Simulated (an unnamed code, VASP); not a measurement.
BaO2 in VASP and in the unnamed code

POSCAR

```
BaO2
1.0
   -1.9008000000      1.9008000000      3.3893000000
    1.9008000000     -1.9008000000      3.3893000000
    1.9008000000      1.9008000000     -3.3893000000
Ba O
1 2
Direct
    0.0000000000      0.0000000000      0.0000000000
    0.3907000000      0.3907000000      0.0000000000
    0.6093000000      0.6093000000      0.0000000000
```

The input INCAR.step1:

```
SYSTEM = BaO2
ALGO     = Normal         ! electronic algorithm
EDIFF    = 1E-4           ! SCF threshold, eV
ENCUT    = 520            ! plane-wave cutoff, eV
GGA      = PE             ! functional
ISMEAR   = 0              ! smearing method
LASPH    = .TRUE.         ! aspherical terms in the spheres
LCHARG   = .FALSE.        ! write CHGCAR
LREAL    = .FALSE.        ! projectors in reciprocal space
LWAVE    = .TRUE.         ! write WAVECAR
NBANDS   = 18             ! bands
NELM     = 100            ! most SCF steps
PREC     = Accurate       ! precision mode
SIGMA    = 0.05           ! smearing width, eV
```

INCAR.step2

```
SYSTEM = BaO2
ALGO     = Normal         ! electronic algorithm
EDIFF    = 1E-6           ! SCF threshold, eV
ENCUT    = 520            ! plane-wave cutoff, eV
ISIF     = 2              ! what is computed and relaxed
ISMEAR   = 0              ! smearing method
ISTART   = 1            
LASPH    = .TRUE.         ! aspherical terms in the spheres
LCHARG   = .FALSE.        ! write CHGCAR
LMIXTAU  = .TRUE.       
LREAL    = .FALSE.        ! projectors in reciprocal space
LWAVE    = .FALSE.        ! write WAVECAR
METAGGA  = R2SCAN         ! meta-GGA
NBANDS   = 18             ! bands
NELM     = 100            ! most SCF steps
PREC     = Accurate       ! precision mode
SIGMA    = 0.05           ! smearing width, eV
```

Contents of KPOINTS:

```
k-points
0
G
  8 8 8
  0 0 0
```

Input for the unnamed code:

```yaml
crystal:
  lattice:
    - [-1.9008, 1.9008, 3.3893]
    - [1.9008, -1.9008, 3.3893]
    - [1.9008, 1.9008, -3.3893]
  atoms:
    - { symbol: Ba, position: [0.0, 0.0, 0.0] }
    - { symbol: O, position: [0.3907, 0.3907, 0.0] }
    - { symbol: O, position: [0.6093, 0.6093, 0.0] }
basis:
  ecutwfc: 500
kpoints:
  mp_grid: { grid: [8, 8, 8] }
hamiltonian:
  xc: r2scan
scf:
  occupations: { method: gaussian, width: 0.05 }
output:
  forces: true
  stress: true
  eigenvalues: true
```

Alike in both runs: task single point; functional r2SCAN; k mesh 8 × 8 × 8; occupations gaussian, width 0.05 eV; no spin polarisation.

|  | VASP | unnamed code |
| --- | --- | --- |
| version | VASP 6.6.1 | unnamed code |
| potentials or method | VASP PAW PBE potentials, release 64 (Ba_sv, O) | scalar-relativistic, plane waves, PAW |
| plane-wave cutoff (eV) | 520 | 500 |
| valence electrons in the cell | 22 | 22 |

```csv
,VASP,unnamed code,unnamed code less VASP
gap on the k mesh at the Fermi level (eV),2.59,2.69,+0.094
least direct gap on the mesh (eV),2.59,2.69,+0.094
pressure (GPa),3.4,1.1,-2.30
largest component of the traceless stress (GPa),1.25,0.38,-0.875
rms of the force components (eV/Å),0.084,0.061,-0.0229
```

Atom by atom the forces differ by 0.145 eV/Å (rms over components). The functional is the same, so the differences come from potentials, cutoffs and numerics.

Caveats: the PAW data sets were made with another functional, which shifts forces and pressure a little (VASP); spin-orbit coupling is left out, which moves the levels of the heavy elements. A k mesh can miss the band edges. r2SCAN opens gaps a little over a GGA but as a rule still falls short of measured ones.
